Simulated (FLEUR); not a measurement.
# CdTe (F-43m) in FLEUR: notebook, part 2 of 2

FLEUR MaX-R8.1 (patched build s14). The steps go on from the part before.

### Step 3. Equation of state, LDA exchange alone (X-alpha), 30.95 Å³/atom (volume scaled by 0.94)

Changes to inp.xml since step 2:

```diff
@@ -24,3 +24,3 @@
       <xi:include xmlns:xi="http://www.w3.org/2001/XInclude" href="sym.xml"> </xi:include>
-      <bulkLattice scale="1.0">
+      <bulkLattice scale="0.9795861087">
          <bravaisMatrix>
@@ -34,3 +34,3 @@
       <species name="Tellurium (Te)" element="Te" atomicNumber="52">
-         <mtSphere radius="2.3" gridPoints="761" logIncrement="0.017"/>
+         <mtSphere radius="2.23" gridPoints="761" logIncrement="0.017"/>
          <atomicCutoffs lmax="9" lnonsphr="7"/>
@@ -51,3 +51,3 @@
       <species name="Cadmium (Cd)" element="Cd" atomicNumber="48">
-         <mtSphere radius="2.56" gridPoints="847" logIncrement="0.015"/>
+         <mtSphere radius="2.48" gridPoints="847" logIncrement="0.015"/>
          <atomicCutoffs lmax="10" lnonsphr="8"/>
```

Potentials or basis: all-electron, FLAPW.

Launch:

```sh
> inpgen -f crystal.txt -profile fastHighL
> # inp.xml edited to the form shown
> fleur
```

Run time: 22 s. Hardware: 1 thread of Intel Xeon 6975P-C (Granite Rapids), shared host; peak memory 0.08 GiB.

The run converged. Its results:

```yaml
Free_energy: -336677.6811 eV
Band_gap_on_the_k_mesh: 0.71 eV, direct
Valence_electrons_inside_the_program's_atomic_spheres: Te 18.83; Cd 18.47 (radii Te 2.23, Cd 2.48 bohr)
```

Caveat: the plane-wave cutoff is short for the semicore states, which can make moduli rough; spin-orbit coupling is left out, which moves the levels of the heavy elements.

### Step 4. Equation of state, LDA exchange alone (X-alpha), 31.60 Å³/atom (volume scaled by 0.96)

Changes to inp.xml since step 3:

```diff
@@ -24,3 +24,3 @@
       <xi:include xmlns:xi="http://www.w3.org/2001/XInclude" href="sym.xml"> </xi:include>
-      <bulkLattice scale="0.9795861087">
+      <bulkLattice scale="0.9864848297">
          <bravaisMatrix>
```

Launch:

```sh
> inpgen -f crystal.txt -profile fastHighL
> # inp.xml edited to the form shown
> fleur
```

Wall time 23 s (1 thread of Intel Xeon 6975P-C (Granite Rapids), shared host); peak memory 0.08 GiB.

It converged, with:

```yaml
Free_energy: -336677.7258 eV
Band_gap_on_the_k_mesh: 0.65 eV, direct
Valence_electrons_inside_the_program's_atomic_spheres: Te 18.82; Cd 18.45 (radii Te 2.23, Cd 2.48 bohr)
```

Caveat: the plane-wave cutoff is short for the semicore states, which can make moduli rough; spin-orbit coupling is left out, which moves the levels of the heavy elements.

### Step 5. Equation of state, LDA exchange alone (X-alpha), 32.92 Å³/atom

Changes to inp.xml since step 4:

```diff
@@ -24,3 +24,3 @@
       <xi:include xmlns:xi="http://www.w3.org/2001/XInclude" href="sym.xml"> </xi:include>
-      <bulkLattice scale="0.9864848297">
+      <bulkLattice scale="1.0000000000">
          <bravaisMatrix>
```

Launch:

```sh
> inpgen -f crystal.txt -profile fastHighL
> # inp.xml edited to the form shown
> fleur
```

It took 24 s on 1 thread of Intel Xeon 6975P-C (Granite Rapids), shared host; peak memory 0.08 GiB.

Results (log left out):

- Free energy: -336677.7887 eV
- Band gap on the k mesh: 0.53 eV, direct
- Valence electrons inside the program's atomic spheres: Te 18.80; Cd 18.41 (radii Te 2.23, Cd 2.48 bohr)

Caveat: the plane-wave cutoff is short for the semicore states, which can make moduli rough; spin-orbit coupling is left out, which moves the levels of the heavy elements.

### Step 6. Equation of state, LDA exchange alone (X-alpha), 34.24 Å³/atom (volume scaled by 1.04)

Changes to inp.xml since step 5:

```diff
@@ -24,3 +24,3 @@
       <xi:include xmlns:xi="http://www.w3.org/2001/XInclude" href="sym.xml"> </xi:include>
-      <bulkLattice scale="1.0000000000">
+      <bulkLattice scale="1.0131594038">
          <bravaisMatrix>
```

Potentials or basis: all-electron, FLAPW.

Launch:

```sh
> inpgen -f crystal.txt -profile fastHighL
> # inp.xml edited to the form shown
> fleur
```

Wall time 26 s (1 thread of Intel Xeon 6975P-C (Granite Rapids), shared host); peak memory 0.08 GiB.

It converged, with:

| Property | Result |
| --- | --- |
| Free energy | -336677.8175 eV |
| Band gap on the k mesh | 0.41 eV, direct |
| Valence electrons inside the program's atomic spheres | Te 18.78; Cd 18.38 (radii Te 2.23, Cd 2.48 bohr) |

Caveat: the plane-wave cutoff is short for the semicore states, which can make moduli rough; spin-orbit coupling is left out, which moves the levels of the heavy elements.

### Step 7. Equation of state, LDA exchange alone (X-alpha), 34.90 Å³/atom (volume scaled by 1.06)

Changes to inp.xml since step 6:

```diff
@@ -24,3 +24,3 @@
       <xi:include xmlns:xi="http://www.w3.org/2001/XInclude" href="sym.xml"> </xi:include>
-      <bulkLattice scale="1.0131594038">
+      <bulkLattice scale="1.0196128224">
          <bravaisMatrix>
```

Launch:

```sh
> inpgen -f crystal.txt -profile fastHighL
> # inp.xml edited to the form shown
> fleur
```

It took 26 s on 1 thread of Intel Xeon 6975P-C (Granite Rapids), shared host; peak memory 0.08 GiB.

It converged, with:

```yaml
Free_energy: -336677.8203 eV
Band_gap_on_the_k_mesh: 0.36 eV, direct
Valence_electrons_inside_the_program's_atomic_spheres: Te 18.77; Cd 18.37 (radii Te 2.23, Cd 2.48 bohr)
```

Caveat: the plane-wave cutoff is short for the semicore states, which can make moduli rough; spin-orbit coupling is left out, which moves the levels of the heavy elements.

### Step 8. Equation of state, LDA exchange alone (X-alpha)

Potentials or basis: all-electron, FLAPW.

This step only gathers the single runs of the series.

Results:

| Property | Result |
| --- | --- |
| Equilibrium volume | 34.80 Å³/atom (rough: see the caveat) |
| Bulk modulus | 48 GPa (rough) |

Energy against volume, from the lowest point:
| volume (Å³/atom) | energy (meV/atom) |
| --- | --- |
| 30.947 | 69.60 |
| 31.605 | 47.23 |
| 32.922 | 15.80 |
| 34.239 | 1.39 |
| 34.897 | 0.00 |

Caveat: the fit is doubtful: noisy points or a state that changes with volume; the minimum lies near or beyond the end of the volumes run; the plane-wave cutoff is short for the semicore states, which can make moduli rough. Spin-orbit coupling is left out, which matters for the levels of Te.

### Step 9. How close it comes

Step 2. Against the measured gap of CdTe, 1.607 eV (0 K; a printed reference work, data compilation), the calculated 0.53 eV is off by -1.08 eV. So large a miss can be the level of theory's own, or it may mean another phase, state or a wrong row. Spin-orbit coupling on Cd, Te is left out. The value is that of LDA exchange alone (X-alpha), without temperature or zero-point motion.
